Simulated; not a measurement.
# Ge (Fd-3m): settings compared, part 2 of 2

The steps go on from the part before.

### 5 Band structure, r2SCAN

Input file input.yaml:

```yaml
crystal:
  lattice:
    - [0.0, 2.82891, 2.82891]
    - [2.82891, 0.0, 2.82891]
    - [2.82891, 2.82891, 0.0]
  atoms:
    - { symbol: Ge, position: [0.75, 0.75, 0.75] }
    - { symbol: Ge, position: [0.5, 0.5, 0.5] }
hamiltonian:
  xc: r2scan
  pseudopotentials: { kind: paw }
kpoints:
  mp_grid: { grid: [8, 8, 8] }
  band_path:
    path:
      - [[0.0, 0.0, 0.0], [0.5, 0.0, 0.5], [0.5, 0.25, 0.75], [0.375, 0.375, 0.75], [0.0, 0.0, 0.0], [0.5, 0.5, 0.5], [0.625, 0.25, 0.625], [0.5, 0.25, 0.75], [0.5, 0.5, 0.5], [0.375, 0.375, 0.75]]
      - [[0.625, 0.25, 0.625], [0.5, 0.0, 0.5]]
    npoints: 14
scf:
  occupations: { method: fermi_dirac, width: 0.05 }
  n_extra_bands: 6
output:
  forces: true
  stress: true
  eigenvalues: true
  fatbands: true
  write_density: true
  write_potential: true
  elf: true
  volumetric_format: npy
```

Potentials or basis: built-in PAW.

Launch:

```bash
$ dft run input.yaml --threads 2 --pin off --max-ram 5632MiB --backend cpu --events-out ev --progress --plain --runs-dir out
```

Log:

```text
Warning: RAYON_NUM_THREADS=2 ignored (pool sized by the plan → 2); use --threads N
scf.n_extra_bands = 6 over 14 filled bands (N_el = 28.0): the run solves 20 bands
Engine: dft, x86_64-unknown-linux-gnu
Pseudopotentials: kind: paw
Pseudopotential: Ge, paw, valence charge 14, recommended cutoff 500 eV (meta_gga), Ge.paw
Functional definition: r2SCAN
  parameter k0 = 0.174
  parameter k1 = 0.065
  parameter a1 = 4.9479
  exchange = r2scan_x(k0 = k0, k1 = k1, a1 = a1)
  correlation = r2scan_c
Crystal: 2 atoms, lattice volume = 45.278 Å³
Basis set: ecut = 500 eV, 1139 PW (Γ), exchange–correlation on 120×120×120 points (64 copies of the dense FFT grid, shifted against one another)
Bands: 20, of which v1, the nominal top of the filled ones, is band 14 counted from 1 (13 counted from 0)
Symmetry: 48 space group operations
Space group: Fd-3m (ITA 227), of the structure as read, at distance tolerance 3.6e-5 Å
k-points: 29 of 512
Non-local potential: Ge, projectors of the file, l = 0: 2, l = 1: 2, l = 2: 3, l = 3: 1
PAW form: soft (Blöchl's): semilocal exchange-correlation on the pseudo side does not see the compensation charge
PAW frozen core: Ge, regenerated for the run's functional (the file was generated under x = pbe(κ = 0.804, μ = 0.2195149727645171), c = pbe(β = 0.06672455060314922))
PAW one-centre angular grid: Ge, 590 points (default); XC on 160 Gauss nodes
Initial density: superposition of atomic densities (neutral atoms: chi_scale 0, normalization atom), corrected by the library's trained network
Initial wavefunctions: pseudopotential atomic-orbital guess
Functional: x = r2scan, c = r2scan; τ floored in thin density (d = 2e-4 eV/Å³)
SCF iter   1: F=—  HF=-8605.794715 eV  |F-HF|=—  |Δ(HF+E_count)|=         —  Δρ=6.52e-3  dr2=6.03e-3  dr2_τ=4.60e-3  ethr=1.77e-3  ⟨swp⟩=6.0  Hψ=2788  notcnv=0  defer=3
preconditioner: auto → none  [insulator: Δε(μ)=0.391 eV  Ē_g=26.286 eV  σ=0.050 eV  W_gap=0.96  n_scr=14 (ndim 8)  ℏωp=29.2 eV  f_vac=0.075  D(μ)=0.01/eV (n_scr^D=0)  ε∞_Penn≈2.2]
SCF iter   2: F=—  HF=-8605.804448 eV  |F-HF|=—  |Δ(HF+E_count)|=   9.73e-3  Δρ=1.41e-3  dr2=4.77e-4  dr2_τ=2.27e-5  ethr=2.15e-5  ⟨swp⟩=2.0  Hψ=1353  notcnv=0  defer=41
SCF iter   3: F=—  HF=-8605.804438 eV  |F-HF|=—  |Δ(HF+E_count)|=   9.85e-6  Δρ=1.01e-3  dr2=1.38e-4  dr2_τ=1.84e-6  ethr=1.70e-6  ⟨swp⟩=2.0  Hψ=877  notcnv=0  defer=41
SCF iter   4: F=—  HF=-8605.804493 eV  |F-HF|=—  |Δ(HF+E_count)|=   5.45e-5  Δρ=4.69e-5  dr2=6.99e-7  dr2_τ=1.89e-8  ethr=4.91e-7  ⟨swp⟩=2.4  Hψ=768  notcnv=0  defer=41
SCF iter   5: F=—  HF=-8605.804493 eV  |F-HF|=—  |Δ(HF+E_count)|=   9.94e-8  Δρ=6.82e-6  dr2=1.03e-8  dr2_τ=1.77e-10  ethr=2.50e-9  ⟨swp⟩=2.0  Hψ=945  notcnv=0  defer=41
SCF iter   6: F=-8605.804493 eV  HF=-8605.804493 eV  |F-HF|=7.28e-11  |Δ(HF+E_count)|=   1.09e-8  Δρ=4.74e-7  dr2=2.45e-11  dr2_τ=3.20e-12  ethr=3.68e-11  ⟨swp⟩=9.2  Hψ=3396  notcnv=0
SCF 1 converged in 6 iterations: F = -8605.804493 eV  dr2 = 2.45e-11
NSCF: frozen V_eff on 142 k-points
SCF converged after 6 iterations
Free energy (F): -8605.804493 eV
Harris-Foulkes:  -8605.804493 eV  (|F-HF|=7.28e-11)
Internal energy: -8605.804401 eV  (E = F + TS)
E sigma→0 (E₀):  -8605.804447 eV
Entropy (-TS):   -0.000092 eV (-0.046 meV/atom)
Fermi energy:    8.594268 eV
--- Per-component energies (eV) ---
  E_band       = -317.643672
  E_kinetic    = 222.237070
  E_local      = -4944.197096  (includes V_loc(G=0)·N_el)
  E_nonlocal   = 840.135114
  E_hartree    = 2172.006449
  E_xc         = -138.312374
  E_vxc        = -135.960628  (∫ρ·V_xc dr)
  E_paw        = -4068.367365  (= ΣΔE_a)
  E_vpaw       = -651.499130  (= ΣTr[D̂ρ^β])
  E_aug_tail   = 0.000039  (compensation charges beyond the density's cutoff)
  E_vtau       = 7.627771  (kinetic-family band-sum trace: ∫τ·v_τ [+ j·A + Jᵃ·Aᵃ] dr)
  E_ewald      = -2687.134708
  E_core_change = -2.171532  (= ΣΔE_core)
  E_smearing   = -0.000092  (= −TS)
  E_closure    = -0.000000  (closes the sum)
  Σ components = -8605.804493   (vs F -8605.804493, Δ=0.00e0)
--- Forces (eV/Å), atoms counted from 1 ---
  atom   1  Ge     0.00000000    -0.00000000     0.00000000
  atom   2  Ge     0.00000000    -0.00000000     0.00000000
  max |Σ_I F_I| component: 9.25e-17 eV/Å
--- Stress (GPa, compression-positive) ---
        0.609201      -0.000000       0.000000
        0.000000       0.609201      -0.000000
        0.000000      -0.000000       0.609201
  P = ⅓ Tr σ = 0.6092 GPa (6.092 kbar)
--- Band table (eV; the first three rows and the last of 29) ---
  k-point 0: bands = ["-17.0367", "-17.0367", "-17.0367", "-16.9972", "-16.9972", "-16.7770", "-16.7770", "-16.7770", "-16.7580", "-16.7580", "-4.9196", "8.3797", "8.3797", "8.3797", "8.8236", "11.1056", "11.1056", "11.1056", "15.4577", "18.2868"]
  k-point 1: bands = ["-17.0452", "-17.0452", "-17.0341", "-16.9852", "-16.9852", "-16.7878", "-16.7878", "-16.7801", "-16.7492", "-16.7492", "-4.7198", "6.0476", "8.0280", "8.0280", "9.7127", "11.5774", "11.5774", "12.1753", "16.3742", "17.4232"]
  k-point 2: bands = ["-17.0558", "-17.0558", "-17.0277", "-16.9670", "-16.9670", "-16.8012", "-16.8012", "-16.7877", "-16.7394", "-16.7394", "-4.1399", "3.5514", "7.4507", "7.4507", "9.3378", "12.2495", "12.2495", "14.4897", "17.0259", "17.1816"]
  k-point 28: bands = ["-17.0867", "-17.0867", "-16.9374", "-16.9374", "-16.8836", "-16.8836", "-16.8497", "-16.8497", "-16.7052", "-16.7052", "-0.7279", "-0.7279", "4.3262", "4.3262", "13.0817", "13.0817", "13.4439", "13.4439", "20.0606", "20.0606"]
```

Wall time 15 s (2 threads of Intel Xeon at 2.50GHz (Skylake/Cascade Lake), shared host); peak memory 0.46 GiB.

What came out:

| Quantity | Value |
| --- | --- |
| Free energy | -8605.8045 eV |
| Pressure | 0.6 GPa |
| Band gap on the k mesh | 0.44 eV, direct |
| Band gap along the path | 0.44 eV, direct |

Levels at the corners of the path, in eV from the valence-band top:
| point | band 12 | band 13 | band 14 | band 15 | band 16 | band 17 |
| --- | --- | --- | --- | --- | --- | --- |
| Γ | 0.00 | 0.00 | 0.00 | 0.44 | 2.73 | 2.73 |
| X | -9.21 | -3.22 | -3.22 | 0.98 | 0.98 | 10.13 |
| W | -9.11 | -4.05 | -4.05 | 4.70 | 4.70 | 5.06 |
| K | -8.59 | -4.50 | -2.76 | 1.41 | 4.43 | 7.74 |
| Γ | 0.00 | 0.00 | 0.00 | 0.44 | 2.73 | 2.73 |
| L | -7.86 | -1.48 | -1.48 | 0.46 | 4.00 | 4.00 |
| U | -8.59 | -4.50 | -2.76 | 1.41 | 4.43 | 7.74 |
| W | -9.11 | -4.05 | -4.05 | 4.70 | 4.70 | 5.06 |
| L | -7.86 | -1.48 | -1.48 | 0.46 | 4.00 | 4.00 |
| K | -8.59 | -4.50 | -2.76 | 1.41 | 4.43 | 7.74 |
| U | -8.59 | -4.50 | -2.76 | 1.41 | 4.43 | 7.74 |
| X | -9.21 | -3.22 | -3.22 | 0.98 | 0.98 | 10.13 |

Caveat: the PAW data sets come from PBE, with cores solved anew for the run's functional, which leaves a small shift of forces and pressure.

### 6 Summary

```tsv
level	spin	k mesh	cutoff (eV)	gap on the mesh (eV)	pressure (GPa)
PBE	SOC, no magnetisation	6 × 6 × 6	420	none	3.7
LDA	off	8 × 8 × 8	420	none	-1.3
BLYP	off	8 × 8 × 8	420	none	7.3
r2SCAN	off	8 × 8 × 8	500	0.44	0.6
```

Alike in all rows: task band structure; potentials or basis built-in PAW; cell as given; smearing fermi-dirac 0.05 eV.

On the cell as given the gap runs from zero (LDA) to 0.44 eV (r2SCAN). The pressure there spans -1.3 GPa (LDA) to 7.3 GPa (BLYP); a positive pressure means that this level wants a larger cell, a negative one a smaller.

Caveats: this crystal is a semiconductor, whose small gap the functional closes, so the metal is an error of the method (some runs); the PAW data sets come from PBE, with cores solved anew for the run's functional, which leaves a small shift of forces and pressure (some runs).

Total energies depend on the potentials used, so only differences within one code and one set of settings carry meaning.

### 7 Comparison with measurements

Step 2. Measured gap of Ge: 0.807 eV (direct; 300 K; “Electronic and optical properties of SixGe1-x-ySny alloys lattice-matched to Ge”, 2021, arxiv:2109.02782). This calculation gives 0.00 eV (-0.81 eV). 3 values of this kind are on record (0.666 to 0.807 eV); this one was drawn at random among those near their median. The value is that of PBE on a finite k mesh, which can miss the band edges, without temperature or zero-point motion. Semilocal functionals fall short of measured gaps as a rule.

Step 3. A measured gap of Ge is 0.744 eV (indirect; 0 K; “Temperature-dependent photoluminescence in Ge: experiment and theory”, 2020, arxiv:2003.00143); the calculated 0.00 eV misses it by -0.74 eV. 3 values of this kind are on record (0.666 to 0.807 eV); this one was drawn at random among those near their median. Spin-orbit coupling on Ge is left out. The value is that of LDA on a finite k mesh, which can miss the band edges, without temperature or zero-point motion. Semilocal functionals fall short of measured gaps as a rule.

Step 4. Measured gap of Ge: 0.666 eV (indirect; 293 K; “Electronic and optical properties of SixGe1-x-ySny alloys lattice-matched to Ge”, 2021, arxiv:2109.02782). This calculation gives 0.00 eV (-0.67 eV). 3 values of this kind are on record (0.666 to 0.807 eV); this one was drawn at random among those near their median. Spin-orbit coupling on Ge is left out. The value is that of BLYP on a finite k mesh, which can miss the band edges, without temperature or zero-point motion. Semilocal functionals fall short of measured gaps as a rule.

Step 5. Against the measured gap of Ge, 0.807 eV (direct; 300 K; “Electronic and optical properties of SixGe1-x-ySny alloys lattice-matched to Ge”, 2021, arxiv:2109.02782), the calculated 0.44 eV is off by -0.36 eV. 3 values of this kind are on record (0.666 to 0.807 eV); this one was drawn at random among those near their median. Spin-orbit coupling on Ge is left out. The value is that of r2SCAN, without temperature or zero-point motion.
